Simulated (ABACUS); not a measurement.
# Ga (I4/mmm) in ABACUS: further runs

One crystal, Ga, is run at these levels: PBE; tasks: equation of state.

Everything below comes from runs of ABACUS 3.10.1. Logs are shortened: lines on timing, memory, paths and dates and some standing lists are left out, and cuts for length are marked.

## Step 1: The structure

The structure is tetragonal, space group I4/mmm (No. 139). Conventional cell: a = 2.769 Å, b = 2.769 Å, c = 4.622 Å, α = 90.00°, β = 90.00°, γ = 90.00°. Ga (site symmetry 4/mmm) has 12 Ga at 2.77 to 3.03 Å as nearest neighbours.

This isn't the form of Ga at room conditions, which is orthorhombic.

## Step 2: Equation of state, PBE, 16.66 Å³/atom (volume scaled by 0.94)

Contents of INPUT:

```
INPUT_PARAMETERS
suffix              Ga
calculation         scf
basis_type          lcao
pseudo_dir          ./
orbital_dir         ./
symmetry            1
dft_functional      pbe
ecutwfc             100
pseudo_rcut         10
nspin               1
nbands              11
ks_solver           genelpa
smearing_method     fd
smearing_sigma      0.00367493
scf_thr             1e-07
scf_nmax            100
mixing_type         broyden
mixing_beta         0.7
cal_force           1
cal_stress          1
out_mul             1
```

Contents of STRU:

```
ATOMIC_SPECIES
Ga 69.7230 Ga.upf

NUMERICAL_ORBITAL
Ga_confined-atom_8au_2s2p2d.orb

LATTICE_CONSTANT
1.8897261246

LATTICE_VECTORS
-1.3561377546 1.3561377546 2.2640427644
1.3561377546 -1.3561377546 2.2640427644
1.3561377546 1.3561377546 -2.2640427644

ATOMIC_POSITIONS
Direct

Ga
0.0
1
0.0000000000 0.0000000000 0.0000000000 1 1 1
```

Contents of KPT:

```
K_POINTS
0
Gamma
13 13 13 0 0 0
```

Potentials or basis: PseudoDojo NC SR 0.4.1 PBE standard, DZP LCAO (the cutoffs set its grid).

Run with:

```console
$ OMP_NUM_THREADS=1 mpirun -np 4 abacus > log
```

running log:

```text
ABACUS v3.10.1

               Atomic-orbital Based Ab-initio Computation at UStc

 ------------------------------------------------------------------------------------

 READING GENERAL INFORMATION
                           global_out_dir = OUT.Ga/
                           global_in_card = INPUT
                               pseudo_dir = ./
                              orbital_dir = ./
                                    DSIZE = 4
                                    GSIZE = 1

 READING UNITCELL INFORMATION
                                    ntype = 1
                  lattice constant (Bohr) = 1.88973
              lattice constant (Angstrom) = 1

 READING ATOM TYPE 1
                               atom label = Ga
                      L=0, number of zeta = 2
                      L=1, number of zeta = 2
                      L=2, number of zeta = 2
             number of atom for this type = 1

                        TOTAL ATOM NUMBER = 1
DIRECT COORDINATES
    atom                   x                   y                   z     mag                  vx                  vy                  vz
taud_Ga1            0.0000000000        0.0000000000        0.0000000000  0.0000        0.0000000000        0.0000000000        0.0000000000

                          Volume (Bohr^3) = 112.395
                             Volume (A^3) = 16.6553

 Lattice vectors: (Cartesian coordinate: in unit of a_0)
             -1.35614            +1.35614            +2.26404
             +1.35614            -1.35614            +2.26404
             +1.35614            +1.35614            -2.26404
 Reciprocal vectors: (Cartesian coordinate: in unit of 2 pi/a_0)
                   +0           +0.368694           +0.220844
            +0.368694                  +0           +0.220844
            +0.368694           +0.368694                  +0
 The esolver type has been set to : ksdft_lcao

                PAO radial cut off (Bohr) = 10

 Read in pseudopotential file is Ga.upf
                     pseudopotential type = NC
          exchange-correlation functional = PBE
                 nonlocal core correction = 1
                        valence electrons = 13
                                     lmax = 2
                           number of zeta = 3
                     number of projectors = 6
                           L of projector = 0
                           L of projector = 0
                           L of projector = 1
                           L of projector = 1
                           L of projector = 2
                           L of projector = 2
     initial pseudo atomic orbital number = 9

 SETUP THE ELECTRONS NUMBER
            electron number of element Ga = 13
      total electron number of element Ga = 13
            AUTOSET number of electrons:  = 13
                           occupied bands = 7
                                   NLOCAL = 18
                                   NBANDS = 11
                                   NBANDS = 11
                                   NLOCAL = 18

%%%%%%%%%%%%%%%%%%%%%%%%%%%%%%%%%%%%%%%%%%%%%%%%%%%%%%%%%%%%%%%%%%%%%%%%%%%%%%%%%%%%%%%%%%%%%%%%%%%%%%%%%%
 Warning: the number of valence electrons in pseudopotential > 3 for Ga: [Ar] 3d10 4s2 4p1
 Pseudopotentials with additional electrons can yield (more) accurate outcomes, but may be less efficient.
 If you're confident that your chosen pseudopotential is appropriate, you can safely ignore this warning.
%%%%%%%%%%%%%%%%%%%%%%%%%%%%%%%%%%%%%%%%%%%%%%%%%%%%%%%%%%%%%%%%%%%%%%%%%%%%%%%%%%%%%%%%%%%%%%%%%%%%%%%%%%

 SETUP THE PLANE WAVE BASIS
 energy cutoff for charge/potential (unit:Ry) = 400
            fft grid for charge/potential = [ 36, 36, 36 ]
                        fft grid division = [ 3, 3, 3 ]
        big fft grid for charge/potential = [ 12, 12, 12 ]
                                     nbxx = 432
                                     nrxx = 11664

 SETUP PLANE WAVES FOR CHARGE/POTENTIAL
                    number of plane waves = 15239
                         number of sticks = 985

 PARALLEL PW FOR CHARGE/POTENTIAL
     PROC   COLUMNS(POT)             PW
        1            246           3810
        2            247           3810
        3            246           3809
        4            246           3810
 --------------- sum -------------------
        4            985          15239
                            number of |g| = 879
                                  max |g| = 36.1547
                                  min |g| = 0.184707

----------- Double Check Mixing Parameters Begin ------------
mixing_type: broyden
mixing_beta: 0.7
mixing_gg0: 1
mixing_gg0_min: 0.1
[... 45 lines left out ...]
                                    ibrav = 6
                       right hand lattice = 1
                        ROTATION MATRICES = 16
                               nkstot_ibz = 196
K-POINTS REDUCTION ACCORDING TO SYMMETRY
     IBZ    DIRECT_X    DIRECT_Y    DIRECT_Z  WEIGHT  ibz2bz
       1  0.00000000  0.00000000  0.00000000  0.0005       0
       2 -0.07692308  0.00000000  0.07692308  0.0036       1
       3 -0.15384615  0.00000000  0.15384615  0.0036       2
       4 -0.23076923  0.00000000  0.23076923  0.0036       3
       5 -0.30769231  0.00000000  0.30769231  0.0036       4
       6 -0.38461538  0.00000000  0.38461538  0.0036       5
[... 22 lines left out ...]
      29 -0.15384615  0.15384615  0.00000000  0.0018      37
      30 -0.23076923 -0.23076923  0.46153846  0.0036      42
[... 166 further k points ...]

                               nkstot now = 196
[... K-POINTS DIRECT COORDINATES: 196 rows ...]

           k-point number in this process = 196
       minimum distributed K point number = 196
[... stars of the k points ...]

[... K-POINTS CARTESIAN COORDINATES: 196 rows ...]

[... K-POINTS DIRECT COORDINATES: 196 rows ...]

 SETUP PLANE WAVES FOR WAVE FUNCTIONS
     energy cutoff for wavefunc (unit:Ry) = 100
              fft grid for wave functions = [ 36, 36, 36 ]
                    number of plane waves = 3103
                         number of sticks = 339

 PARALLEL PW FOR WAVE FUNCTIONS
     PROC   COLUMNS(POT)             PW
        1             84            775
        2             85            776
        3             85            776
        4             85            776
 --------------- sum -------------------
        4            339           3103

 SET NONLOCAL PSEUDOPOTENTIAL PROJECTORS
 max number of nonlocal projetors among all species is 6

 -------------------------------------------
 SELF-CONSISTENT
 -------------------------------------------

 SETUP SEARCHING RADIUS FOR PROGRAM TO SEARCH ADJACENT ATOMS
                  longest orb rcut (Bohr) = 8
   longest nonlocal projector rcut (Bohr) = 1.94
                     search radius (Bohr) = 19.9
              searching radius is (Bohr)) = 19.9
         searching radius unit is (Bohr)) = 1.89
                         PeriodicBoundary = 1
                        Radius(unit:lat0) = 10.5
                                   glayer = [ 6, 6, 7 ]
                             glayer_minus = [ 5, 5, 6 ]

Find the coordinate range of the input atom(unit:lat0).
                                  min_tau = [ -21.7, -21.7, -36.2 ]
                                  max_tau = [ 21.7, 21.7, 36.2 ]
                                BoxNumber = [ 11, 11, 13 ]

 SETUP EXTENDED REAL SPACE GRID FOR GRID INTEGRATION
                          real space grid = [ 36, 36, 36 ]
                 big cell numbers in grid = [ 12, 12, 12 ]
             meshcell numbers in big cell = [ 3, 3, 3 ]
                        extended fft grid = [ 22, 22, 27 ]
                dimension of extened grid = [ 57, 57, 67 ]
                            UnitCellTotal = 175
              Atom number in sub-FFT-grid = 1
    Local orbitals number in sub-FFT-grid = 18
                                ParaV.nnr = 16281
                                 init_chg = atomic

 LCAO ALGORITHM --------------- ION=   1  ELEC=   1--------------------------------

 Density error is 0.0211390370781
----------------------------------------------------------
     Energy           Rydberg                 eV
----------------------------------------------------------
 E_KohnSham     -152.9343946282      -2080.7791871236
 E_Harris       -153.7443940662      -2091.7997948576
 E_Fermi        0.9492737733         12.9155322786
----------------------------------------------------------
[... 58 lines left out ...]
 Density error is 2.72034364921e-08
----------------------------------------------------------
     Energy           Rydberg                 eV
----------------------------------------------------------
 E_KohnSham     -152.9356853241      -2080.7967479429
 E_KS(sigma->0) -152.9355811187      -2080.7953301559
 E_Harris       -152.9356853693      -2080.7967485583
 E_band         0.1731998100         2.3565043080
 E_one_elec     -47.1611863523       -641.6608588317
 E_Hartree      37.1732769374        505.7683796812
 E_xc           -41.8979020457       -570.0502020673
 E_Ewald        -101.0496654528      -1374.8512311513
 E_entropy(-TS) -0.0002084108        -0.0028355738
 E_descf        0.0000000000         0.0000000000
 E_exx          0.0000000000         0.0000000000
 E_Fermi        0.9407362668         12.7993735438
----------------------------------------------------------

 charge density convergence is achieved
 final etot is -2080.7967479 eV
 EFERMI = 12.799373544 eV

 STATE ENERGY(eV) AND OCCUPATIONS    NSPIN == 1
 1/196 kpoint (Cartesian) = 0.0000 0.0000 0.0000 (480 pws)
       1       -2.42861    0.000910332
       2       -2.21963    0.000910332
       3       -2.18483    0.000910332
       4       -2.18483    0.000910332
       5       -2.01493    0.000910332
       6       0.835609    0.000910332
       7        26.3330        0.00000
       8        26.7222        0.00000
       9        26.7222        0.00000
      10        29.6122        0.00000
      11        30.5192        0.00000
[... 53 lines left out ...]
 6/196 kpoint (Cartesian) = 0.14181 0.0000 -0.084940 (482 pws)
       1       -2.38145     0.00728266
       2       -2.34314     0.00728266
       3       -2.16829     0.00728266
       4       -2.01424     0.00728266
       5       -1.98065     0.00728266
       6        5.08889     0.00728266
       7        11.7946     0.00728266
       8        21.7461    1.41776e-80
       9        25.4654        0.00000
      10        26.0237        0.00000
      11        31.1713        0.00000

[... levels at 190 further k points ...]

 correction force for each atom along direction 1 is -1.76573e-14
 correction force for each atom along direction 2 is 2.58767e-16
 correction force for each atom along direction 3 is -3.02955e-14
------------------------------------------------------------------------------------------
 TOTAL-FORCE (eV/Angstrom)
------------------------------------------------------------------------------------------
                       Ga1         0.0000000000         0.0000000000         0.0000000000
------------------------------------------------------------------------------------------

----------------------------------------------------------------
 TOTAL-STRESS (KBAR)
----------------------------------------------------------------
        97.1700760098        -0.0000000000        -0.0000000000
        -0.0000000000        97.1700760098         0.0000000000
        -0.0000000000        -0.0000000000        77.6753011571
----------------------------------------------------------------
 TOTAL-PRESSURE: 90.671818 KBAR

 --------------------------------------------
 !FINAL_ETOT_IS -2080.7967479428557454 eV
 --------------------------------------------
```

Run time: 4.6 s. Hardware: 4 MPI ranks of AMD EPYC 7B13 (Zen 3), shared host; peak memory 0.4 GiB.

What came out:

- Free energy: -2080.7967 eV
- Pressure: 9.1 GPa
- Band gap on the k mesh: none (metal or under the smearing width)

Caveat: the atomic orbitals were generated for these runs and aren't a published set; the basis of atomic orbitals isn't converged, which shifts pressures, moduli and gaps.

## Step 3: Equation of state, PBE, 17.01 Å³/atom (volume scaled by 0.96)

INPUT is that of step 2.

Contents of STRU:

```
ATOMIC_SPECIES
Ga 69.7230 Ga.upf

NUMERICAL_ORBITAL
Ga_confined-atom_8au_2s2p2d.orb

LATTICE_CONSTANT
1.8897261246

LATTICE_VECTORS
-1.3656883352 1.3656883352 2.2799872528
1.3656883352 -1.3656883352 2.2799872528
1.3656883352 1.3656883352 -2.2799872528

ATOMIC_POSITIONS
Direct

Ga
0.0
1
0.0000000000 0.0000000000 0.0000000000 1 1 1
```

KPT is that of step 2.

Potentials or basis: PseudoDojo NC SR 0.4.1 PBE standard, DZP LCAO (the cutoffs set its grid).

Run with:

```console
$ OMP_NUM_THREADS=1 mpirun -np 4 abacus > log
```

Run time: 4.7 s. Hardware: 4 MPI ranks of AMD EPYC 7B13 (Zen 3), shared host; peak memory 0.4 GiB.

It converged, with:

| Item | Value |
| --- | --- |
| Free energy | -2080.8147 eV |
| Pressure | 7.2 GPa |
| Band gap on the k mesh | none (metal or under the smearing width) |

Caveat: the atomic orbitals were generated for these runs and aren't a published set; the basis of atomic orbitals isn't converged, which shifts pressures, moduli and gaps.

## Step 4: Equation of state, PBE, 17.36 Å³/atom (volume scaled by 0.98)

INPUT is that of step 3.

Contents of STRU:

```
ATOMIC_SPECIES
Ga 69.7230 Ga.upf

NUMERICAL_ORBITAL
Ga_confined-atom_8au_2s2p2d.orb

LATTICE_CONSTANT
1.8897261246

LATTICE_VECTORS
-1.3751071731 1.3751071731 2.2957117997
1.3751071731 -1.3751071731 2.2957117997
1.3751071731 1.3751071731 -2.2957117997

ATOMIC_POSITIONS
Direct

Ga
0.0
1
0.0000000000 0.0000000000 0.0000000000 1 1 1
```

KPT is that of step 3.

Run with:

```console
$ OMP_NUM_THREADS=1 mpirun -np 4 abacus > log
```

Wall time 5.2 s (4 MPI ranks of AMD EPYC 7B13 (Zen 3), shared host); peak memory 0.4 GiB.

It converged, with:

```
Free energy            : -2080.8287 eV
Pressure               : 5.5 GPa
Band gap on the k mesh : none (metal or under the smearing width)
```

Caveat: the atomic orbitals were generated for these runs and aren't a published set; the basis of atomic orbitals isn't converged, which shifts pressures, moduli and gaps.

## Step 5: Equation of state, PBE, 17.72 Å³/atom

INPUT is that of step 4.

Contents of STRU:

```
ATOMIC_SPECIES
Ga 69.7230 Ga.upf

NUMERICAL_ORBITAL
Ga_confined-atom_8au_2s2p2d.orb

LATTICE_CONSTANT
1.8897261246

LATTICE_VECTORS
-1.3843987196 1.3843987196 2.3112238365
1.3843987196 -1.3843987196 2.3112238365
1.3843987196 1.3843987196 -2.3112238365

ATOMIC_POSITIONS
Direct

Ga
0.0
1
0.0000000000 0.0000000000 0.0000000000 1 1 1
```

KPT is that of step 4.

Run with:

```console
$ OMP_NUM_THREADS=1 mpirun -np 4 abacus > log
```

Run time: 5.3 s. Hardware: 4 MPI ranks of AMD EPYC 7B13 (Zen 3), shared host; peak memory 0.4 GiB.

The run converged. Its results:

- Free energy: -2080.8393 eV
- Pressure: 4.1 GPa
- Band gap on the k mesh: none (metal or under the smearing width)

Caveat: the atomic orbitals were generated for these runs and aren't a published set; the basis of atomic orbitals isn't converged, which shifts pressures, moduli and gaps.

## Step 6: Equation of state, PBE, 18.07 Å³/atom (volume scaled by 1.02)

INPUT is that of step 5.

Contents of STRU:

```
ATOMIC_SPECIES
Ga 69.7230 Ga.upf

NUMERICAL_ORBITAL
Ga_confined-atom_8au_2s2p2d.orb

LATTICE_CONSTANT
1.8897261246

LATTICE_VECTORS
-1.3935671902 1.3935671902 2.3265304007
1.3935671902 -1.3935671902 2.3265304007
1.3935671902 1.3935671902 -2.3265304007

ATOMIC_POSITIONS
Direct

Ga
0.0
1
0.0000000000 0.0000000000 0.0000000000 1 1 1
```

KPT is that of step 5.

Potentials or basis: PseudoDojo NC SR 0.4.1 PBE standard, DZP LCAO (the cutoffs set its grid).

Run with:

```console
$ OMP_NUM_THREADS=1 mpirun -np 4 abacus > log
```

It took 5.1 s on 4 MPI ranks of AMD EPYC 7B13 (Zen 3), shared host; peak memory 0.4 GiB.

The run converged. Its results:

| Item | Value |
| --- | --- |
| Free energy | -2080.8469 eV |
| Pressure | 2.8 GPa |
| Band gap on the k mesh | none (metal or under the smearing width) |

Caveat: the atomic orbitals were generated for these runs and aren't a published set; the basis of atomic orbitals isn't converged, which shifts pressures, moduli and gaps.

## Step 7: Equation of state, PBE, 18.43 Å³/atom (volume scaled by 1.04)

INPUT is that of step 6.

Contents of STRU:

```
ATOMIC_SPECIES
Ga 69.7230 Ga.upf

NUMERICAL_ORBITAL
Ga_confined-atom_8au_2s2p2d.orb

LATTICE_CONSTANT
1.8897261246

LATTICE_VECTORS
-1.4026165814 1.4026165814 2.3416381643
1.4026165814 -1.4026165814 2.3416381643
1.4026165814 1.4026165814 -2.3416381643

ATOMIC_POSITIONS
Direct

Ga
0.0
1
0.0000000000 0.0000000000 0.0000000000 1 1 1
```

KPT is that of step 6.

Run with:

```console
$ OMP_NUM_THREADS=1 mpirun -np 4 abacus > log
```

Run time: 5 s. Hardware: 4 MPI ranks of AMD EPYC 7B13 (Zen 3), shared host; peak memory 0.4 GiB.

Results (log left out):

| Quantity | Value |
| --- | --- |
| Free energy | -2080.8516 eV |
| Pressure | 1.6 GPa |
| Band gap on the k mesh | none (metal or under the smearing width) |

Caveat: the atomic orbitals were generated for these runs and aren't a published set; the basis of atomic orbitals isn't converged, which shifts pressures, moduli and gaps.

## Step 8: Equation of state, PBE, 18.78 Å³/atom (volume scaled by 1.06)

INPUT is that of step 7.

Contents of STRU:

```
ATOMIC_SPECIES
Ga 69.7230 Ga.upf

NUMERICAL_ORBITAL
Ga_confined-atom_8au_2s2p2d.orb

LATTICE_CONSTANT
1.8897261246

LATTICE_VECTORS
-1.4115506858 1.4115506858 2.3565534592
1.4115506858 -1.4115506858 2.3565534592
1.4115506858 1.4115506858 -2.3565534592

ATOMIC_POSITIONS
Direct

Ga
0.0
1
0.0000000000 0.0000000000 0.0000000000 1 1 1
```

KPT is that of step 7.

Run with:

```console
$ OMP_NUM_THREADS=1 mpirun -np 4 abacus > log
```

Run time: 4.9 s. Hardware: 4 MPI ranks of AMD EPYC 7B13 (Zen 3), shared host; peak memory 0.4 GiB.

It converged, with:

| Quantity | Value |
| --- | --- |
| Free energy | -2080.8542 eV |
| Pressure | 0.6 GPa |
| Band gap on the k mesh | none (metal or under the smearing width) |

Caveat: the atomic orbitals were generated for these runs and aren't a published set; the basis of atomic orbitals isn't converged, which shifts pressures, moduli and gaps.

## Step 9: Equation of state, PBE

Potentials or basis: PseudoDojo NC SR 0.4.1 PBE standard, DZP LCAO (the cutoffs set its grid).

This step only gathers the single runs of the series.

What came out:

```yaml
Equilibrium_volume: "19.04 Å³/atom (rough: see the caveat)"
Bulk_modulus_at_fixed_shape_and_positions: 46 GPa (rough)
```

Energy against volume, from the lowest point:
```tsv
volume (Å³/atom)	energy (meV/atom)
16.655	57.49
17.010	39.53
17.364	25.48
17.718	14.90
18.073	7.34
18.427	2.58
18.781	0.00
```

Caveat: the atomic orbitals were generated for these runs and aren't a published set; the minimum lies near or beyond the end of the volumes run; the cell was scaled at fixed shape and fractional positions, which overstates the stiffness of a crystal with free parameters, most of all of layers and chains; the basis of atomic orbitals isn't converged, which shifts pressures, moduli and gaps.
